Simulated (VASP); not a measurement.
Runs of VASP 6.6.1 on HfRu. It takes space group Pm-3m (No. 221, cubic). Conventional cell: a = 3.233 Å, b = 3.233 Å, c = 3.233 Å, α = 90.00°, β = 90.00°, γ = 90.00°. Around Hf (site symmetry m-3m) lie 8 Ru at 2.80 Å. Around Ru (site symmetry m-3m) lie 8 Hf at 2.80 Å. 

```tsv
task	cell	k mesh	cutoff (eV)	smearing	gap on the mesh (eV)	pressure (GPa)	relaxed volume (Å³/atom)
relaxation of cell and atoms	relaxed from: cell and atoms relaxed tightly for response	14 × 14 × 14	600	fermi-dirac 0.15 eV	none	0.0	16.44
single point	Pm-3m, 16.9 Å³/atom	6 × 6 × 6	520	gaussian 0.1 eV	none	(a)	-
relaxation of cell and atoms	relaxed	14 × 14 × 14	600	gaussian 0.1 eV	none	0.0	16.43
single point	cell and atoms relaxed tightly for response	14 × 14 × 14	520	fermi-dirac 0.15 eV	none	-1.1	-
single point	Pm-3m, 16.52 Å³/atom	14 × 14 × 14	520	gaussian 0.1 eV	none	-1.1	-
```

Alike in all rows: level PBEsol; potentials or basis VASP PAW PBE potentials, release 64 (Hf_pv, Ru_pv); no spin polarisation.

Task: Fill in the values left out.

Result: (a) -5.2.

Caveats: the PAW data sets were made with another functional, which shifts forces and pressure a little.

A k mesh can miss the band edges, and the runs leave out spin-orbit coupling on Hf, Ru.

A gap of «none» marks a metal or a gap under the smearing width.

Wall-clock times with 2 atoms in the input: PBEsol single point (3 runs), 4.9 to 28 s each; PBEsol cell relaxation (2 runs), 66 to 80 s each. They ran on one MPI rank of Intel Xeon 6975P-C (Granite Rapids). Launch command: `mpirun -np 1 vasp_std > vasp.out`. Each time covers all that its run computed. The hosts were shared with other jobs, which can slow a run.
